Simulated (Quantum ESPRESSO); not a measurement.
# ZrO2 (P2_1/c) in Quantum ESPRESSO: further runs, part 2 of 2

Quantum ESPRESSO 7.5. Earlier steps stand in the parts before.

### Step 3. Band structure, rev-vdW-DF2

Contents of pw.in:

```
&CONTROL
  calculation = 'scf'
  prefix = 'pwscf'
  outdir = './tmp'
  pseudo_dir = './pseudo'
  tprnfor = .true.
  tstress = .true.
  disk_io = 'low'
/
&SYSTEM
  ibrav = 0
  celldm(1) = 8
  nat = 12
  ntyp = 2
  ecutwfc = 84
  nbnd = 62
  input_dft = 'vdw-df2-b86r'
  occupations = 'smearing'
  smearing = 'fd'
  degauss = 0.00367493
/
&ELECTRONS
  conv_thr = 2.4d-09
  electron_maxstep = 120
  mixing_beta = 0.5
/
ATOMIC_SPECIES
Zr    91.2240 Zr.upf
O     15.9990 O.upf
CELL_PARAMETERS alat
  1.2162041122326   0.0000000000000   0.0000000000000
  0.0000000000000   1.2288652772676   0.0000000000000
 -0.2002547035835   0.0000000000000   1.2413513484057
ATOMIC_POSITIONS crystal
Zr     0.2762000000    0.4603000000    0.7090000000
Zr     0.7238000000    0.9603000000    0.7910000000
Zr     0.7238000000    0.5397000000    0.2910000000
Zr     0.2762000000    0.0397000000    0.2090000000
O      0.0694000000    0.1685000000    0.8463000000
O      0.9306000000    0.6685000000    0.6537000000
O      0.9306000000    0.8315000000    0.1537000000
O      0.0694000000    0.3315000000    0.3463000000
O      0.4490000000    0.7441000000    0.9792000000
O      0.5510000000    0.2441000000    0.5208000000
O      0.5510000000    0.2559000000    0.0208000000
O      0.4490000000    0.7559000000    0.4792000000
K_POINTS automatic
4 4 4 0 0 0
```

Contents of pp_density.in:

```
&INPUTPP
  prefix = 'pwscf'
  outdir = './tmp'
  filplot = 'density.dat'
  plot_num = 0
/
&PLOT
  nfile = 1
  filepp(1) = 'density.dat'
  iflag = 3
  output_format = 6
  fileout = 'density.cube'
/
```

Contents of pp_potential.in:

```
&INPUTPP
  prefix = 'pwscf'
  outdir = './tmp'
  filplot = 'potential.dat'
  plot_num = 11
/
&PLOT
  nfile = 1
  filepp(1) = 'potential.dat'
  iflag = 3
  output_format = 6
  fileout = 'potential.cube'
/
```

Contents of pp_elf.in:

```
&INPUTPP
  prefix = 'pwscf'
  outdir = './tmp'
  filplot = 'elf.dat'
  plot_num = 8
/
&PLOT
  nfile = 1
  filepp(1) = 'elf.dat'
  iflag = 3
  output_format = 6
  fileout = 'elf.cube'
/
```

Contents of bands.in:

```
&CONTROL
  calculation = 'bands'
  prefix = 'pwscf'
  outdir = './tmp'
  pseudo_dir = './pseudo'
  disk_io = 'low'
  verbosity = 'high'
/
&SYSTEM
  ibrav = 0
  celldm(1) = 8
  nat = 12
  ntyp = 2
  ecutwfc = 84
  nbnd = 62
  input_dft = 'vdw-df2-b86r'
  occupations = 'smearing'
  smearing = 'fd'
  degauss = 0.00367493
/
&ELECTRONS
  conv_thr = 1d-08
  electron_maxstep = 120
  mixing_beta = 0.5
  diago_full_acc = .true.
  startingwfc = 'random'
/
ATOMIC_SPECIES
Zr    91.2240 Zr.upf
O     15.9990 O.upf
CELL_PARAMETERS alat
  1.2162041122326   0.0000000000000   0.0000000000000
  0.0000000000000   1.2288652772676   0.0000000000000
 -0.2002547035835   0.0000000000000   1.2413513484057
ATOMIC_POSITIONS crystal
Zr     0.2762000000    0.4603000000    0.7090000000
Zr     0.7238000000    0.9603000000    0.7910000000
Zr     0.7238000000    0.5397000000    0.2910000000
Zr     0.2762000000    0.0397000000    0.2090000000
O      0.0694000000    0.1685000000    0.8463000000
O      0.9306000000    0.6685000000    0.6537000000
O      0.9306000000    0.8315000000    0.1537000000
O      0.0694000000    0.3315000000    0.3463000000
O      0.4490000000    0.7441000000    0.9792000000
O      0.5510000000    0.2441000000    0.5208000000
O      0.5510000000    0.2559000000    0.0208000000
O      0.4490000000    0.7559000000    0.4792000000
K_POINTS crystal
60
 0.0000000000  0.0000000000  0.0000000000 1
 0.0000000000  0.0000000000  0.0833333333 1
 0.0000000000  0.0000000000  0.1666666667 1
 0.0000000000  0.0000000000  0.2500000000 1
 0.0000000000  0.0000000000  0.3333333333 1
 0.0000000000  0.0000000000  0.4166666667 1
 0.0000000000  0.0000000000  0.5000000000 1
-0.0867972206  0.0000000000  0.5142916403 1
-0.1735944412  0.0000000000  0.5285832806 1
-0.2603916618  0.0000000000  0.5428749209 1
-0.3471888824  0.0000000000  0.5571665611 1
-0.4339861030  0.0000000000  0.5714582014 1
-0.5000000000  0.0000000000  0.5000000000 1
-0.5000000000  0.0833333333  0.5000000000 1
-0.5000000000  0.1666666667  0.5000000000 1
-0.5000000000  0.2500000000  0.5000000000 1
-0.5000000000  0.3333333333  0.5000000000 1
-0.5000000000  0.4166666667  0.5000000000 1
-0.5000000000  0.5000000000  0.5000000000 1
-0.5660138970  0.5000000000  0.4285417986 1
-0.5528111176  0.5000000000  0.3428334389 1
-0.5396083382  0.5000000000  0.2571250791 1
-0.5264055588  0.5000000000  0.1714167194 1
-0.5132027794  0.5000000000  0.0857083597 1
-0.5000000000  0.5000000000  0.0000000000 1
-0.5000000000  0.4285714286  0.0000000000 1
-0.5000000000  0.3571428571  0.0000000000 1
-0.5000000000  0.2857142857  0.0000000000 1
-0.5000000000  0.2142857143  0.0000000000 1
-0.5000000000  0.1428571429  0.0000000000 1
-0.5000000000  0.0714285714  0.0000000000 1
-0.5000000000  0.0000000000  0.0000000000 1
-0.5110023162  0.0000000000  0.0714236331 1
-0.5220046323  0.0000000000  0.1428472662 1
-0.5330069485  0.0000000000  0.2142708993 1
-0.5440092647  0.0000000000  0.2856945324 1
-0.5550115808  0.0000000000  0.3571181655 1
-0.5660138970  0.0000000000  0.4285417986 1
-0.4339861030  0.5000000000  0.5714582014 1
-0.3616550858  0.5000000000  0.5595485012 1
-0.2893240687  0.5000000000  0.5476388009 1
-0.2169930515  0.5000000000  0.5357291007 1
-0.1446620343  0.5000000000  0.5238194005 1
-0.0723310172  0.5000000000  0.5119097002 1
 0.0000000000  0.5000000000  0.5000000000 1
 0.0000000000  0.5000000000  0.4285714286 1
 0.0000000000  0.5000000000  0.3571428571 1
 0.0000000000  0.5000000000  0.2857142857 1
 0.0000000000  0.5000000000  0.2142857143 1
 0.0000000000  0.5000000000  0.1428571429 1
 0.0000000000  0.5000000000  0.0714285714 1
 0.0000000000  0.5000000000  0.0000000000 1
 0.0000000000  0.0000000000  0.5000000000 1
 0.0000000000  0.0714285714  0.5000000000 1
 0.0000000000  0.1428571429  0.5000000000 1
 0.0000000000  0.2142857143  0.5000000000 1
 0.0000000000  0.2857142857  0.5000000000 1
 0.0000000000  0.3571428571  0.5000000000 1
 0.0000000000  0.4285714286  0.5000000000 1
 0.0000000000  0.5000000000  0.5000000000 1
```

Potentials or basis: PseudoDojo 0.4.1 SR PBE standard.

On the command line:

```
$ OMP_NUM_THREADS=1 pw.x -in pw.in > pw.out
$ OMP_NUM_THREADS=1 pp.x -in pp_density.in > pp_density.out
$ OMP_NUM_THREADS=1 pp.x -in pp_potential.in > pp_potential.out
$ OMP_NUM_THREADS=1 pp.x -in pp_elf.in > pp_elf.out
$ OMP_NUM_THREADS=1 pw.x -in bands.in > bands.out
```

pw.out:

```text
This program is part of the open-source Quantum ESPRESSO suite
     for quantum simulation of materials; please cite
         "P. Giannozzi et al., J. Phys.:Condens. Matter 21 395502 (2009);
         "P. Giannozzi et al., J. Phys.:Condens. Matter 29 465901 (2017);
         "P. Giannozzi et al., J. Chem. Phys. 152 154105 (2020);
     in publications or presentations arising from this work. More details at

     IMPORTANT: XC functional enforced from input :
     Exchange-correlation= VDW-DF2-B86R
                           (   1   4  26   0   2   0   0)
     Any further DFT definition will be discarded
     Please, verify this is what you really want

     Message from routine setup:
     using ibrav=0 with symmetry is DISCOURAGED, use correct ibrav instead

     G-vector sticks info
     --------------------
     sticks:   dense  smooth     PW     G-vecs:    dense   smooth      PW
     Sum        2557    2557    721                98819    98819   14849

     Using Slab Decomposition

     bravais-lattice index     =            0
     lattice parameter (alat)  =       8.0000  a.u.
     unit-cell volume          =     949.8946 (a.u.)^3
     number of atoms/cell      =           12
     number of atomic types    =            2
     number of electrons       =        96.00
     number of Kohn-Sham states=           62
     kinetic-energy cutoff     =      84.0000  Ry
     charge density cutoff     =     336.0000  Ry
     scf convergence threshold =      2.4E-09
     mixing beta               =       0.5000
     number of iterations used =            8  plain     mixing
     Exchange-correlation= VDW-DF2-B86R
                           (   1   4  26   0   2   0   0)

     celldm(1)=   8.000000  celldm(2)=   0.000000  celldm(3)=   0.000000
     celldm(4)=   0.000000  celldm(5)=   0.000000  celldm(6)=   0.000000

     crystal axes: (cart. coord. in units of alat)
               a(1) = (   1.216204   0.000000   0.000000 )
               a(2) = (   0.000000   1.228865   0.000000 )
               a(3) = (  -0.200255   0.000000   1.241351 )

     reciprocal axes: (cart. coord. in units 2 pi/alat)
               b(1) = (  0.822230 -0.000000  0.132642 )
               b(2) = (  0.000000  0.813759 -0.000000 )
               b(3) = (  0.000000  0.000000  0.805574 )

     PseudoPot. # 1 for Zr read from file:
     Zr.upf
     Pseudo is Norm-conserving + core correction, Zval = 12.0
     Generated using ONCVPSP code by D. R. Hamann
     Using radial grid of 1622 points,  6 beta functions with:
                l(1) =   0
                l(2) =   0
[... 432 lines left out ...]
    -6.4888  -5.9759  -5.9045  -5.7243  -5.5876  -5.2605  -5.1610  -5.1292
     5.4332   5.9449   6.0403   6.2146   6.2785   6.3994   6.9850   7.1887
     7.3443   7.5649   7.9385   7.9651   8.3586   8.7172   8.8478   8.8781
     9.0136   9.2017   9.2146   9.5891   9.7526   9.9115  10.0504  10.3940
    14.1098  14.9835  15.0289  15.2035  15.6254  15.6266  15.8868  16.1207
    16.8028  16.8798  16.9800  17.0380  17.5992  17.7681

          k =-0.4111 0.0000 0.1351 ( 12373 PWs)   bands (ev):

   -36.9715 -36.9499 -36.9489 -36.9284 -15.5555 -15.4387 -15.4003 -15.3968
   -15.2993 -15.2427 -15.1592 -15.0689 -14.9880 -14.9722 -14.9618 -14.9040
    -6.3784  -5.9835  -5.8788  -5.7335  -5.5321  -5.2960  -5.2926  -5.1568
     5.7824   5.9474   6.1682   6.1875   6.2808   6.4625   6.8645   7.2688
     7.3416   7.6591   7.8096   8.1708   8.1949   8.6009   8.7758   8.9246
     9.0012   9.1554   9.3147   9.3767   9.6418   9.6618   9.8998  10.3742
    14.1571  14.6669  15.1219  15.2795  15.5843  15.7433  15.9235  15.9558
    16.6390  16.8793  17.0986  17.1747  17.7163  17.9915
[... 14 lines left out ...]
   -36.9701 -36.9567 -36.9419 -36.9300 -15.5656 -15.4699 -15.3999 -15.3912
   -15.3195 -15.2310 -15.0786 -15.0561 -15.0074 -14.9823 -14.9503 -14.9318
    -6.4277  -5.9440  -5.8835  -5.8136  -5.5664  -5.3404  -5.1717  -5.1147
     5.7265   6.0225   6.1048   6.2519   6.4185   6.7158   6.9249   7.3320
     7.3733   7.5664   7.8704   8.0438   8.2937   8.3670   8.5327   8.6671
     8.9869   9.3394   9.3411   9.3910   9.6142   9.8100   9.8665  10.1221
    14.3959  14.6233  15.1207  15.3319  15.7213  15.7267  15.9637  16.0736
    16.2380  16.6018  17.3074  17.5067  17.7706  17.8937

          k =-0.4111 0.2034 0.1351 ( 12343 PWs)   bands (ev):

   -36.9677 -36.9533 -36.9456 -36.9321 -15.5885 -15.5305 -15.4897 -15.4131
   -15.2582 -15.1710 -15.0689 -15.0326 -14.9976 -14.9648 -14.9413 -14.9132
    -6.4130  -6.0180  -5.9815  -5.9262  -5.3900  -5.3171  -5.1485  -5.0760
     5.9530   6.0371   6.1807   6.3144   6.4406   6.7049   7.0271   7.1045
     7.2559   7.5527   7.9780   8.0765   8.4158   8.4663   8.5857   8.8056
     8.8997   9.0931   9.1680   9.2901   9.4498   9.6952   9.8436  10.1266
    14.3138  14.7726  14.8397  15.4071  15.5869  15.6620  15.8826  16.0540
    16.4040  16.6654  16.8996  17.4141  17.7410  17.9221

          k =-0.4111 0.2034-0.4691 ( 12350 PWs)   bands (ev):

   -36.9598 -36.9598 -36.9395 -36.9395 -15.5821 -15.5821 -15.5151 -15.5151
   -15.1349 -15.1349 -15.0722 -15.0722 -14.9792 -14.9792 -14.8942 -14.8942
    -6.2751  -6.2751  -6.0068  -6.0068  -5.2301  -5.2301  -5.1274  -5.1274
     6.0767   6.0767   6.4324   6.4324   6.5955   6.5955   6.8699   6.8699
     7.6121   7.6121   7.9606   7.9606   8.2710   8.2710   8.6140   8.6140
     9.0680   9.0680   9.1201   9.1201   9.6873   9.6873   9.8390   9.8390
    14.3608  14.3608  15.2411  15.2411  15.4420  15.4420  16.0756  16.0756
    16.3963  16.3963  17.1296  17.1296  17.7585  17.7585

          k =-0.4111-0.4069-0.0663 ( 12328 PWs)   bands (ev):

   -36.9612 -36.9612 -36.9381 -36.9381 -15.5311 -15.5311 -15.4206 -15.4206
   -15.2656 -15.2656 -15.0763 -15.0763 -14.9664 -14.9664 -14.9313 -14.9313
    -6.2158  -6.2158  -5.8066  -5.8066  -5.4598  -5.4598  -5.1638  -5.1638
     6.1523   6.1523   6.4206   6.4206   6.5686   6.5686   6.9317   6.9317
     7.5904   7.5904   7.8590   7.8590   8.4225   8.4225   8.6504   8.6504
     8.9237   8.9237   9.1068   9.1068   9.5384   9.5384   9.9029   9.9029
    14.7339  14.7339  15.0635  15.0635  15.8515  15.8515  16.0057  16.0057
    16.2327  16.2327  17.5614  17.5614  17.6570  17.6570

          k =-0.4111-0.4069 0.1351 ( 12342 PWs)   bands (ev):

   -36.9595 -36.9595 -36.9397 -36.9397 -15.5970 -15.5970 -15.5107 -15.5107
   -15.1482 -15.1482 -15.0345 -15.0345 -14.9640 -14.9640 -14.9213 -14.9213
    -6.3074  -6.3074  -6.0143  -6.0143  -5.2435  -5.2435  -5.0793  -5.0793
     6.2476   6.2476   6.4035   6.4035   6.5259   6.5259   6.9703   6.9703
     7.7394   7.7394   7.9310   7.9310   8.0796   8.0796   8.7116   8.7116
     9.0067   9.0067   9.2075   9.2075   9.4402   9.4402   9.7671   9.7671
    14.6345  14.6345  15.0699  15.0699  15.6398  15.6398  15.9234  15.9234
    16.3396  16.3396  17.1501  17.1501  17.7597  17.7597

          k =-0.4111-0.4069-0.4691 ( 12316 PWs)   bands (ev):

   -36.9575 -36.9575 -36.9417 -36.9417 -15.6342 -15.6342 -15.5831 -15.5831
   -15.0607 -15.0607 -14.9938 -14.9938 -14.9803 -14.9803 -14.9077 -14.9077
    -6.3873  -6.3873  -6.1426  -6.1426  -5.1089  -5.1089  -5.0043  -5.0043
     6.1879   6.1879   6.4640   6.4640   6.6526   6.6526   7.0162   7.0162
     7.7596   7.7596   7.8613   7.8613   8.2382   8.2382   8.3649   8.3649
     8.9829   8.9829   9.2582   9.2582   9.4616   9.4616   9.7732   9.7732
    14.5291  14.5291  15.0690  15.0690  15.4735  15.4735  15.7710  15.7710
    16.6218  16.6218  16.6880  16.6880  17.8176  17.8177

     the Fermi energy is    11.6748 ev

!    total energy              =    -671.90478558 Ry
     estimated scf accuracy    <          1.1E-09 Ry
     smearing contrib. (-TS)   =      -0.00000000 Ry
     internal energy E=F+TS    =    -671.90478558 Ry

     The total energy is F=E-TS. E is the sum of the following terms:
     one-electron contribution =    -128.53950366 Ry
     hartree contribution      =     121.94286220 Ry
     xc contribution           =    -148.23119494 Ry
     ewald contribution        =    -517.07694918 Ry

     convergence has been achieved in  12 iterations

     Forces acting on atoms (cartesian axes, Ry/au):

     atom    1 type  1   force =     0.00149110   -0.00368309    0.00390161
     atom    2 type  1   force =    -0.00149110   -0.00368309   -0.00390161
     atom    3 type  1   force =    -0.00149110    0.00368309   -0.00390161
     atom    4 type  1   force =     0.00149110    0.00368309    0.00390161
     atom    5 type  2   force =    -0.00151389    0.00026300   -0.00297696
     atom    6 type  2   force =     0.00151389    0.00026300    0.00297696
     atom    7 type  2   force =     0.00151389   -0.00026300    0.00297696
     atom    8 type  2   force =    -0.00151389   -0.00026300   -0.00297696
     atom    9 type  2   force =    -0.00163373   -0.00415619   -0.00078524
     atom   10 type  2   force =     0.00163373   -0.00415619    0.00078524
     atom   11 type  2   force =     0.00163373    0.00415619    0.00078524
     atom   12 type  2   force =    -0.00163373    0.00415619   -0.00078524

     Total force =     0.015849     Total SCF correction =     0.000015

     Computing stress (Cartesian axis) and pressure

          total   stress  (Ry/bohr**3)                   (kbar)     P=       20.70
   0.00013336   0.00000000  -0.00001615           19.62        0.00       -2.38
   0.00000000   0.00016422   0.00000000            0.00       24.16        0.00
  -0.00001615   0.00000000   0.00012457           -2.38        0.00       18.32

=------------------------------------------------------------------------------=
   JOB DONE.
=------------------------------------------------------------------------------=
```

Results:

```
Free energy             : -9141.7303 eV
Pressure                : 2.1 GPa
Largest force           : 0.143 eV/Å
Band gap on the k mesh  : 3.64 eV, indirect (least direct gap 3.72 eV)
Band gap along the path : 3.64 eV, indirect (least direct gap 3.69 eV)
```

Forces on the atoms (eV/Å):
```
Zr   0.038 -0.095  0.100
Zr  -0.038 -0.095 -0.100
Zr  -0.038  0.095 -0.100
Zr   0.038  0.095  0.100
O   -0.039  0.007 -0.077
O    0.039  0.007  0.077
O    0.039 -0.007  0.077
O   -0.039 -0.007 -0.077
O   -0.042 -0.107 -0.020
O    0.042 -0.107  0.020
O    0.042  0.107  0.020
O   -0.042  0.107 -0.020
```

Stress tensor (GPa, compression positive):
```
 1.96  0.00 -0.24
 0.00  2.42  0.00
-0.24  0.00  1.83
```

Levels at the corners of the path, in eV from the valence-band top:
```tsv
point	band 46	band 47	band 48	band 49	band 50	band 51
Γ	-0.50	-0.22	0.00	3.99	4.36	4.62
Y	-0.76	-0.46	-0.46	4.22	4.22	4.52
H	-0.72	-0.62	-0.33	3.76	3.92	4.81
C	-0.93	-0.48	-0.48	3.83	3.83	4.88
E	-1.01	-0.69	-0.69	4.06	4.06	4.60
M1	-0.99	-0.68	-0.68	4.07	4.07	4.63
A	-0.93	-0.56	-0.56	4.27	4.27	4.60
X	-0.56	-0.42	-0.07	3.64	4.52	4.56
H1	-0.72	-0.62	-0.33	3.76	3.92	4.81
M	-0.99	-0.68	-0.68	4.07	4.07	4.63
D	-0.88	-0.64	-0.64	4.34	4.34	4.48
Z	-0.82	-0.43	-0.43	4.49	4.49	4.87
Y	-0.76	-0.46	-0.46	4.22	4.22	4.52
D	-0.88	-0.64	-0.64	4.34	4.34	4.48
```

Caveat: the potentials were made for another functional, which shifts forces and pressure; some levels on the path didn't converge.

### Step 4. Against experiment

Step 2. Against the measured gap of ZrO2, 5.83 eV (direct; quoted in “The Role of Oxygen Vacancies in Phase Transition and the Optical Absorption Properties within Nanocrystalline ZrO2”, 2024, pmc:11173411), the calculated 3.63 eV is off by -2.20 eV. Spin-orbit coupling on Zr is left out. The value is that of vdW-DF-C09, without temperature or zero-point motion.

Step 3. Measured gap of ZrO2: 5.83 eV (direct; quoted in “The Role of Oxygen Vacancies in Phase Transition and the Optical Absorption Properties within Nanocrystalline ZrO2”, 2024, pmc:11173411). This calculation gives 3.64 eV (-2.19 eV). Spin-orbit coupling on Zr is left out. The value is that of rev-vdW-DF2, without temperature or zero-point motion.
